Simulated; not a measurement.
# Compressing YTl: a fit and a missing row

YTl, Pm-3m, a = 3.803 Å. The structure is a COD entry; whether it is the stable form wasn't checked. The program: PBE, PAW, 420 eV, Γ-centred 12×12×12 mesh on 2 atoms, Gaussian smearing 0.10 eV; no spin polarisation. Symmetry fixes shape and atoms, so the cell is only scaled; pressure is positive in compression.

| V (Å³/atom) | P (GPa) |
| --- | --- |
| 24.193 | ? |
| 25.018 | 6.33 |
| 25.843 | 3.86 |
| 26.667 | 1.78 |
| 27.492 | 0.00 |
| 28.317 | -1.51 |
| 29.142 | -2.78 |
| 30.241 | -4.18 |

Task: Take V0 = 27.492 Å³/atom, fit the third-order Birch–Murnaghan form to the other rows, and predict the missing pressure.

Result: With the Eulerian strain f = ½[(V0/V)^(2/3) − 1] and y = P/[3f(1 + 2f)^(5/2)], the form is the line y = B0 + 1.5 B0 (B0′ − 4) f. Rows (f, y): 0.03244, 55.6; 0.02105, 55.1; 0.01026, 55.0; -0.00976, 54.2; -0.01906, 53.6; -0.03078, 53.1. Means f = 0.0006917, y = 54.433; Σ(Δf)² = 0.003004, ΣΔfΔy = 0.1169; the slope is their ratio. y = 54.41 + 38.92 f GPa, so B0 = 54.4 GPa and B0′ = 4 + 2 × (38.92)/(3 × 54.41) = 4.48. At V = 24.193, f = 0.04448, y = 56.14 and P = 9.27 GPa. The run gave 9.31 GPa, so the fit is 0.04 GPa too low, a small miss on the scale of the series.

Spin–orbit coupling is left out, which can shift energies with elements as heavy as these.

Wall times with 2 atoms in the input, where recorded: PBE single point (7 runs), 3.7 to 4.5 s each; PBE cell relaxation, 23 s. They ran on one thread of Arm Neoverse V1. Launch command: `dft run input.yaml --threads 1 --pin off --max-ram 2560MiB --backend cpu --events-out ev --progress --plain --runs-dir out`. This isn't a like-for-like benchmark. The hosts were shared with other jobs. The program was a development build.
